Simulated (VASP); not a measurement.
Crystal: LaCu2.

```xyz
3
Lattice="4.3450 0.0000 0.0000 -2.1725 3.7629 0.0000 0.0000 0.0000 3.8190" Properties=species:S:1:pos:R:3 pbc="T T T"
La    0.0000    0.0000    0.0000
Cu    2.1725    1.2543    1.9095
Cu    0.0000    2.5086    1.9095
```

```yaml
Program: VASP 6.6.1
Task: single point
Functional: PBE
Potentials_or_basis: VASP PAW PBE potentials, release 64 (La, Cu)
Cutoff: 520 eV
k_mesh: 7 × 7 × 7
Occupations: fermi-dirac, width 0.05 eV
Spin: no spin polarisation
```

On this cell: pressure 0.7 GPa; largest force under 0.003 eV/Å; band gap on the k mesh none (metal or under the smearing width).

The same run follows on a disturbed copy (atoms moved at random, drawn with an rms of 0.05 Å):

```
CELL_PARAMETERS angstrom
4.34500 0.00000 0.00000
-2.17250 3.76288 0.00000
0.00000 0.00000 3.81900
ATOMIC_POSITIONS crystal
La 0.99798 0.99145 0.99926
Cu 0.67813 0.33956 0.49093
Cu 0.33771 0.66736 0.50183
```

Problem. What does the disturbed cell give?

Solution. The energy (extrapolated to zero smearing) moves by +2.3 meV/atom; pressure 0.7 GPa; largest force 0.206 eV/Å; band gap on the k mesh none (metal or under the smearing width).

Forces on the atoms (eV/Å):
```
La   0.055  0.155 -0.043
Cu  -0.100 -0.157  0.087
Cu   0.045  0.003 -0.043
```

Stress tensor (GPa, compression positive):
```
 0.60  0.15  0.00
 0.15  0.31 -0.01
 0.00 -0.01  1.31
```

Of two timed runs behind this (PBE single point; inputs of 3 atoms), the shorter needed 50 s of wall time and the longer 4.5 min, on one MPI rank of Intel Xeon Platinum 8488C (Sapphire Rapids). Launch command: `mpirun -np 1 vasp_std > vasp.out`. The hosts were shared with other jobs, which can slow a run.
